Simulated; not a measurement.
## Field gradients at the nuclei in K2ZrF6

The cell is a refined structure from the COD, its atoms then relaxed with PBE in this cell.

Space group C2/c (No. 15); a = 6.5665, b = 11.4444, c = 6.9420 Å, β = 90.57°.

```csv
site,Wyckoff,site symmetry,x,y,z
K,8f,1,0.5191,0.8430,0.5021
Zr,4e,2,0.5000,0.5486,0.7500
F7,8f,1,0.2916,0.9866,0.7184
F11,8f,1,0.6919,0.6949,0.7754
F15,8f,1,0.4662,0.6001,0.0461
```

One atom of each set is listed; the run and its k-mesh use a cell of 18 atoms with edges of 6.60, 6.60, 6.94 Å.

Method: Kohn–Sham DFT, PBE, plane waves and PAW, scalar-relativistic, 420 eV cutoff, Γ-centred 4×4×3 k-points, Fermi–Dirac smearing 0.02 eV.

Conventions: |V_zz| ≥ |V_yy| ≥ |V_xx|, η = (V_xx − V_yy)/V_zz, C_Q = eQV_zz/h.

⁴¹K: I = 3/2, Q = 73.40 mb; ⁹¹Zr: I = 5/2, Q = -176.0 mb. Q values from Pyykkö, Mol. Phys. 116, 1328 (2018).

| site | atoms | first shell | V_zz (10²¹ V/m²) | η | C_Q (MHz) |
| --- | --- | --- | --- | --- | --- |
| K | 4 | 10 F at 2.69–3.14 Å; also 2 K at 3.45–3.51 Å | -1.09 | 0.08 | -1.93 |
| Zr | 2 | 8 F at 2.06–2.22 Å | 9.72 | 0.97 | -41.4 |
| F7 | 4 | 1 Zr at 2.06 Å; also 4 K at 2.69–3.14 Å | 4.76 | 0.80 | – |
| F11 | 4 | 1 Zr at 2.10 Å; also 4 K at 2.69–2.78 Å | 5.25 | 0.45 | – |
| F15 | 4 | 2 Zr at 2.15–2.22 Å, angle 113°; also 2 K at 2.80–3.02 Å | 5.38 | 0.86 | – |

At F11 V_zz points along its bond to Zr (within 4°).

F has no stable isotope with a ground-state quadrupole moment in the table, so no C_Q is given.

Without spin–orbit coupling (the program notes it for Zr) the gradients can shift by some per cent, and by up to a factor of two, as the program warns. Where η is near 1 the sign of V_zz means little.

The relaxation (5 steps) took 87 s of wall time (87 s of CPU time) and 0.77 GiB at its peak, on 1 thread of Intel Xeon Platinum 8488C (Sapphire Rapids) (x86_64; 16 cores open to the job, memory cap 3.0 GiB, no GPU), a shared host with a load of 0.5 a core.
